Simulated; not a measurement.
The system is BiTeBr.

```xyz
3
Lattice="4.3096 0.0000 0.0000 -2.1548 3.7322 0.0000 0.0000 0.0000 6.8078" Properties=species:S:1:pos:R:3 pbc="T T T"
Bi    0.0000    0.0000    0.0419
Te    0.0000    2.4882    1.7764
Br    2.1548    1.2441    4.9896
```

The cell is a database's computed one.

Base run:

- Program: an electronic-structure code
- Functional: r2SCAN
- Potentials or basis: all-electron LAPW, scalar-relativistic
- Cutoff: 194 eV (chosen from the basis error)
- Basis error allowed: 0.002 eV/atom
- k mesh: 7 × 7 × 4
- Occupations: fermi-dirac, width 0.05 eV
- Spin: no spin polarisation

Its results: band gap on the k mesh 1.57 eV, direct; pressure 0.1 GPa; largest force 0.046 eV/Å.

**Question.** The run is repeated on the same cell with these changes: functional from r2SCAN to PBEsol. What comes out?

**Answer.** Band gap on the k mesh 1.22 eV, direct; pressure -1.1 GPa; largest force 0.111 eV/Å.

r2SCAN gives the wider gap, since meta-GGAs in the generalised Kohn-Sham scheme recover part of the derivative discontinuity.

Caveats: spin-orbit coupling is left out, which as a rule narrows the gap of such compounds by several tenths of an eV; this functional lacks dispersion, which binds the layers, so the pressure and a relaxed spacing across them are unreliable (some runs).

A k mesh can miss the band edges.

Wall-clock times with 3 atoms in the input: PBEsol band structure, 27 s; r2SCAN band structure, 32 s. They ran on 2 threads of Arm Neoverse V2. Launch command: `dft run input.yaml --threads 2 --pin off --max-ram 8192MiB --backend cpu --events-out ev --progress --plain --runs-dir out`. The times give a sense of scale, and aren't a controlled comparison. The hosts were shared, so the times are rough. The program was a development build.
